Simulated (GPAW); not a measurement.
# GdSe (Fm-3m) in GPAW: convergence with plane-wave cutoff (eV)

Aim: find how far plane-wave cutoff (eV) must go before the results for GdSe settle, at r2SCAN. This setting moves, with any that are tied to it; all else stays.

All numbers are computed with GPAW 26.7.0; they aren't measurements. Logs are shortened: lines on timing, memory, paths and dates and some standing lists are left out, and cuts for length are marked. The log counts tension as positive stress, the text compression.

## (1) The crystal as given

It takes space group Fm-3m (No. 225, cubic). Conventional cell: a = 5.771 Å, b = 5.771 Å, c = 5.771 Å, α = 90.00°, β = 90.00°, γ = 90.00°. Gd (site symmetry m-3m) has 6 Se at 2.89 Å as nearest neighbours. Se (site symmetry m-3m) has 6 Gd at 2.89 Å as nearest neighbours.

## (2) With plane-wave cutoff (eV) 300

File run.py:

```python
from ase.dft.bandgap import bandgap
from ase.io import read, write
from ase.units import GPa
from gpaw import GPAW, PW

atoms = read('GdSe.xyz')
atoms.set_initial_magnetic_moments([7.0, 0.0])

calc = GPAW(mode=PW(300),
            xc='MGGA_X_R2SCAN+MGGA_C_R2SCAN',
            kpts={'size': (6, 6, 6), 'gamma': True},
            occupations={'name': 'fermi-dirac', 'width': 0.05},
            nbands=25,
            convergence={'density': 1e-05, 'energy': 1e-05},
            maxiter=100,
            txt='gpaw.txt')
atoms.calc = calc
energy = atoms.get_potential_energy()
forces = atoms.get_forces()
stress = atoms.get_stress()
calc.write('gs.gpw')
write('result.traj', atoms)
print(f'Energy: {energy:.6f} eV')
print('Forces (eV/A):')
print(forces.round(4))
print('Stress (GPa):', (stress / GPa).round(3))
print('Moments:', calc.get_magnetic_moments().round(3))
print('Fermi level:', round(calc.get_fermi_level(), 4), 'eV')
print(f'Gap: {bandgap(calc)[0]:.4f} eV, direct: {bandgap(calc, direct=True)[0]:.4f} eV')
```

File GdSe.xyz:

```xyz
2
Lattice="0.0000000000 2.8855000000 2.8855000000 2.8855000000 0.0000000000 2.8855000000 2.8855000000 2.8855000000 0.0000000000" Properties=species:S:1:pos:R:3 pbc="T T T"
Gd     0.0000000000      0.0000000000      0.0000000000
Se     2.8855000000      2.8855000000      2.8855000000
```

Potentials or basis: GPAW PAW data sets (gpaw-data 1.2.1), pw.

Launch:

```
$ OMP_NUM_THREADS=1 python run.py
```

Run time: 72 s. Hardware: 1 thread of Intel Xeon Platinum 8375C at 2.90GHz (Ice Lake), shared host; peak memory 0.95 GiB.

What came out:

```
Free energy            : -44.2136 eV
Pressure               : 1.0 GPa
Band gap on the k mesh : none (metal or under the smearing width)
Net moment             : 7.07 μB per cell
Site moments           : Gd +6.88; Se -0.03 μB
```

## (3) With plane-wave cutoff (eV) 350

run.py: that of step 2 with these lines changed.

```diff
@@ -8,3 +8,3 @@
 
-calc = GPAW(mode=PW(300),
+calc = GPAW(mode=PW(350),
             xc='MGGA_X_R2SCAN+MGGA_C_R2SCAN',
```

GdSe.xyz is that of step 2.

Potentials or basis: GPAW PAW data sets (gpaw-data 1.2.1), pw.

Launch:

```
$ OMP_NUM_THREADS=1 python run.py
```

It took 72 s on 1 thread of Intel Xeon Platinum 8375C at 2.90GHz (Ice Lake), shared host; peak memory 0.96 GiB.

What came out:

- Free energy: -44.2931 eV
- Pressure: 0.6 GPa
- Band gap on the k mesh: none (metal or under the smearing width)
- Net moment: 7.07 μB per cell
- Site moments: Gd +6.88; Se -0.03 μB

## (4) With plane-wave cutoff (eV) 400

run.py: that of step 3 with these lines changed.

```diff
@@ -8,3 +8,3 @@
 
-calc = GPAW(mode=PW(350),
+calc = GPAW(mode=PW(400),
             xc='MGGA_X_R2SCAN+MGGA_C_R2SCAN',
```

GdSe.xyz is that of step 3.

Launch:

```
$ OMP_NUM_THREADS=1 python run.py
```

Run time: 57 s. Hardware: 1 thread of Intel Xeon Platinum 8375C at 2.90GHz (Ice Lake), shared host; peak memory 0.97 GiB.

Results:

```
Free energy            : -44.3956 eV
Pressure               : 0.4 GPa
Band gap on the k mesh : none (metal or under the smearing width)
Net moment             : 7.06 μB per cell
Site moments           : Gd +6.88; Se -0.03 μB
```

## (5) With plane-wave cutoff (eV) 500

run.py: that of step 4 with these lines changed.

```diff
@@ -8,3 +8,3 @@
 
-calc = GPAW(mode=PW(400),
+calc = GPAW(mode=PW(500),
             xc='MGGA_X_R2SCAN+MGGA_C_R2SCAN',
```

GdSe.xyz is that of step 4.

Launch:

```
$ OMP_NUM_THREADS=1 python run.py
```

Run time: 1.9 min. Hardware: 1 thread of Intel Xeon Platinum 8375C at 2.90GHz (Ice Lake), shared host; peak memory 0.99 GiB.

Results:

| Quantity | Value |
| --- | --- |
| Free energy | -44.5163 eV |
| Pressure | 1.7 GPa |
| Band gap on the k mesh | none (metal or under the smearing width) |
| Net moment | 7.06 μB per cell |
| Site moments | Gd +6.88; Se -0.03 μB |

## (6) With plane-wave cutoff (eV) 600

run.py: that of step 5 with these lines changed.

```diff
@@ -8,3 +8,3 @@
 
-calc = GPAW(mode=PW(500),
+calc = GPAW(mode=PW(600),
             xc='MGGA_X_R2SCAN+MGGA_C_R2SCAN',
```

GdSe.xyz is that of step 5.

Potentials or basis: GPAW PAW data sets (gpaw-data 1.2.1), pw.

Launch:

```
$ OMP_NUM_THREADS=1 python run.py
```

Wall time 2.1 min (1 thread of Intel Xeon Platinum 8375C at 2.90GHz (Ice Lake), shared host); peak memory 1 GiB.

It converged, with:

* Free energy: -44.5299 eV
* Pressure: 2.1 GPa
* Band gap on the k mesh: none (metal or under the smearing width)
* Net moment: 7.06 μB per cell
* Site moments: Gd +6.88; Se -0.03 μB

## (7) With plane-wave cutoff (eV) 700

run.py: that of step 6 with these lines changed.

```diff
@@ -8,3 +8,3 @@
 
-calc = GPAW(mode=PW(600),
+calc = GPAW(mode=PW(700),
             xc='MGGA_X_R2SCAN+MGGA_C_R2SCAN',
```

GdSe.xyz is that of step 6.

Launch:

```
$ OMP_NUM_THREADS=1 python run.py
```

It took 1.9 min on 1 thread of Intel Xeon Platinum 8375C at 2.90GHz (Ice Lake), shared host; peak memory 1 GiB.

The run converged. Its results:

```yaml
Free_energy: -44.5431 eV
Pressure: 2.0 GPa
Band_gap_on_the_k_mesh: none (metal or under the smearing width)
Net_moment: 7.06 μB per cell
Site_moments: Gd +6.89; Se -0.03 μB
```

## (8) With plane-wave cutoff (eV) 800

run.py: that of step 7 with these lines changed.

```diff
@@ -8,3 +8,3 @@
 
-calc = GPAW(mode=PW(700),
+calc = GPAW(mode=PW(800),
             xc='MGGA_X_R2SCAN+MGGA_C_R2SCAN',
```

GdSe.xyz is that of step 7.

Launch:

```
$ OMP_NUM_THREADS=1 python run.py
```

Wall time 3.6 min (1 thread of Intel Xeon Platinum 8375C at 2.90GHz (Ice Lake), shared host); peak memory 1 GiB.

The run converged. Its results:

* Free energy: -44.5520 eV
* Pressure: 2.2 GPa
* Band gap on the k mesh: none (metal or under the smearing width)
* Net moment: 7.06 μB per cell
* Site moments: Gd +6.89; Se -0.03 μB

## (9) With plane-wave cutoff (eV) 1000

run.py: that of step 8 with these lines changed.

```diff
@@ -8,3 +8,3 @@
 
-calc = GPAW(mode=PW(800),
+calc = GPAW(mode=PW(1000),
             xc='MGGA_X_R2SCAN+MGGA_C_R2SCAN',
```

GdSe.xyz is that of step 8.

Potentials or basis: GPAW PAW data sets (gpaw-data 1.2.1), pw.

Launch:

```
$ OMP_NUM_THREADS=1 python run.py
```

It took 3.9 min on 1 thread of Intel Xeon Platinum 8375C at 2.90GHz (Ice Lake), shared host; peak memory 1.1 GiB.

It converged, with:

```yaml
Free_energy: -44.5555 eV
Pressure: 2.2 GPa
Band_gap_on_the_k_mesh: none (metal or under the smearing width)
Net_moment: 7.05 μB per cell
Site_moments: Gd +6.89; Se -0.03 μB
```

## (10) With plane-wave cutoff (eV) 1200

run.py: that of step 9 with these lines changed.

```diff
@@ -8,3 +8,3 @@
 
-calc = GPAW(mode=PW(1000),
+calc = GPAW(mode=PW(1200),
             xc='MGGA_X_R2SCAN+MGGA_C_R2SCAN',
```

GdSe.xyz is that of step 9.

Potentials or basis: GPAW PAW data sets (gpaw-data 1.2.1), pw.

Launch:

```
$ OMP_NUM_THREADS=1 python run.py
```

gpaw.txt:

```text
__  _  _
 | _ |_)|_||  |
 |__||  | ||/\| - 26.7.0

Input parameters:
  mode=PW(ecut=1200.0),
  convergence={'density': 1e-05, 'energy': 1e-05},
  kpts=MonkhorstPack(size=(6, 6, 6), gamma=True),
  maxiter=100,
  nbands=25,
  occupations=Occupations(name='fermi-dirac', width=0.05),
  xc=XC(name='MGGA_X_R2SCAN+MGGA_C_R2SCAN')

Diagonalizing LCAO Hamiltonian
Converting LCAO to pw mode

                Se

       Gd

Atoms  # Å, Bohr magnetons
|   | symbol |        x |        y |        z |    initial magnetic moments |
|---|--------|----------|----------|----------|-----------------------------|
| 0 |     Gd | 0.000000 | 0.000000 | 0.000000 | ( 0.0000,  0.0000,  7.0000) |
| 1 |     Se | 2.885500 | 2.885500 | 2.885500 | ( 0.0000,  0.0000,  0.0000) |

Unit cell  # Å
| periodic |        x |        y |        z |  lengths |    angles |
|----------|----------|----------|----------|----------|-----------|
|      yes | 0.000000 | 2.885500 | 2.885500 | 4.080713 | 60.000000 |
|      yes | 2.885500 | 0.000000 | 2.885500 | 4.080713 | 60.000000 |
|      yes | 2.885500 | 2.885500 | 0.000000 | 4.080713 | 60.000000 |

Number of symmetries: 48
Symmetry operations  # r_c * U_cc + t_c -> r_c
|    | kind |            matrix            |
|----|------|------------------------------|
|  0 |  σ   |  1, 0, 0,  1, 0,-1,  1,-1, 0 |
|  1 |  C2  |  1, 0, 0,  1,-1, 0,  1, 0,-1 |
|  2 |  E   |  1, 0, 0,  0, 1, 0,  0, 0, 1 |
|  3 |  σ   |  1, 0, 0,  0, 0, 1,  0, 1, 0 |
|  4 |  C4  |  1, 0,-1,  1, 0, 0,  1,-1, 0 |
|  5 |  S6  |  1, 0,-1,  1,-1, 0,  1, 0, 0 |
|  6 |  σ   |  1, 0,-1,  0, 1,-1,  0, 0,-1 |
|  7 |  C3  |  1, 0,-1,  0, 0,-1,  0, 1,-1 |
|  8 |  S6  |  1,-1, 0,  1, 0, 0,  1, 0,-1 |
|  9 |  C4  |  1,-1, 0,  1, 0,-1,  1, 0, 0 |
| 10 |  C3  |  1,-1, 0,  0,-1, 1,  0,-1, 0 |
[... 178 lines left out ...]
|iter:   5| |  -44.855307 | -1.16 | -1.24 |  +7.0256|
|iter:   6| |  -44.440512 | -1.69 | -1.17 |  +6.9668|
|iter:   7| |  -44.512343 | -2.85 | -1.40 |  +6.9245|
|iter:   8| |  -44.543958 | -2.92 | -1.58 |  +6.8907|
|iter:   9| |  -44.545028 | -3.57 | -1.93 |  +6.8939|
|iter:  10| |  -44.547519 | -4.83 | -1.97 |  +6.8996|
|iter:  11| |  -44.552140 | -3.40 | -1.99 |  +6.9297|
|iter:  12| |  -44.556046 | -4.31 | -2.16 |  +7.0115|
|iter:  13| |  -44.555869 | -5.09 | -2.46 |  +7.0276|
|iter:  14| |  -44.555559 | -4.60 | -2.62 |  +7.0493|
|iter:  15| |  -44.555501 | -5.34 | -3.17 |  +7.0546|
|iter:  16| |  -44.555489c| -6.19 | -3.72 |  +7.0551|
|iter:  17| |  -44.555488c| -7.79c| -4.57 |  +7.0548|
|iter:  18| |  -44.555489c| -8.04c| -5.18c|  +7.0548|

Converged in 18 steps
Energy contributions relative to reference atoms: (reference = -372805.106056)

Energy contributions:
  Kinetic:          54.212675
  Coulomb:         -47.397750
  Zero:             -1.224885
  External:          0.000000
  Xc:              -50.142604
  Entropy:          -0.005850
  Spinorbit:         0.000000
  ----------------------------
  Free energy:     -44.558413
  Extrapolated:    -44.555489

dipole moment: (-32.145070, -32.145070, -32.145070)  # |e|*Ang

Total magnetic moment: (0.000000, 0.000000, 7.054833)

Local magnetic moments
|        x |        y |         z |
|----------|----------|-----------|
| 0.000000 | 0.000000 |  6.885482 |  # Gd   0
| 0.000000 | 0.000000 | -0.032214 |  # Se   1

Fermi level: 10.860
Eigenvalues  # (at kpt = [0.000, 0.000, 0.000])
| band index |      eig [eV] | occ [0-1] |      eig [eV] | occ [0-1] |
|------------|---------------|-----------|---------------|-----------|
|          0 |       -37.182 |     1.000 |       -33.399 |     1.000 |
|        ... |               |           |               |           |
|          5 |         4.476 |     1.000 |         7.271 |     1.000 |
|          6 |         4.476 |     1.000 |         7.271 |     1.000 |
|          7 |         4.476 |     1.000 |         7.271 |     1.000 |
|          8 |         4.657 |     1.000 |        11.161 |     0.002 |
|          9 |         4.713 |     1.000 |        11.161 |     0.002 |
|         10 |         4.713 |     1.000 |        11.161 |     0.002 |
[... 8 lines left out ...]
|         19 |        11.256 |     0.000 |        12.133 |     0.000 |
|         20 |        11.837 |     0.000 |        12.289 |     0.000 |
|        ... |               |           |               |           |
|         24 |        23.644 |     0.000 |        24.630 |     0.000 |

No gap
No difference between direct/indirect transitions

Forces  # eV/Ang
|        x |        y |        z |
|----------|----------|----------|
|  0.00000 | -0.00000 | -0.00000 |  # Gd   0
| -0.00000 |  0.00000 |  0.00000 |  # Se   1

Stress tensor  # eV/Ang^3
|         x |         y |         z |
|-----------|-----------|-----------|
| -0.013869 | -0.000000 | -0.000000 |
| -0.000000 | -0.013869 |  0.000000 |
| -0.000000 |  0.000000 | -0.013869 |

# Writing to gs.gpw (mode='')
```

Wall time 8.6 min (1 thread of Intel Xeon Platinum 8375C at 2.90GHz (Ice Lake), shared host); peak memory 1.1 GiB.

Results:

| Property | Result |
| --- | --- |
| Free energy | -44.5584 eV |
| Pressure | 2.2 GPa |
| Band gap on the k mesh | none (metal or under the smearing width) |
| Net moment | 7.05 μB per cell |
| Site moments | Gd +6.89; Se -0.03 μB |

## (11) Summary

```
plane-wave cutoff (eV)  energy less the tightest run, at zero smearing (meV/atom)  pressure (GPa)  largest site moment (μB)  SCF cycles  CPU time (s)  peak memory (GiB)
                   300                                                     172.22            1.03                      6.88          18            72               0.95
                   350                                                     132.50            0.64                      6.88          18            72               0.96
                   400                                                      81.37            0.38                      6.88          18            57               0.97
                   500                                                      21.04            1.74                      6.88          18           120               0.99
                   600                                                      14.23            2.11                      6.88          18           120                  1
                   700                                                       7.67            2.00                      6.89          18           110                  1
                   800                                                       3.21            2.17                      6.89          18           210                  1
                  1000                                                       1.44            2.16                      6.89          18           230                1.1
                  1200                                                       0.00            2.22                      6.89          18           460                1.1
```

Against the tightest run, the pressure stays within 0.1 GPa from 800 on; the largest site moment stays within 0.02 μB from 300 on. Not settled before the last step: the energy (to 1 meV/atom). The tightest run that finished is the yardstick and may itself not be fully converged.

Caveats: one-centre terms of the f shell are cut off; the PAW data sets were made with another functional, which shifts forces and pressure a little; spin-orbit coupling is left out, which moves the levels of the heavy elements; a cell with one magnetic atom can't hold antiferromagnetic order, which such compounds often take; without U or exact exchange the f levels are misplaced, which can shift volumes.
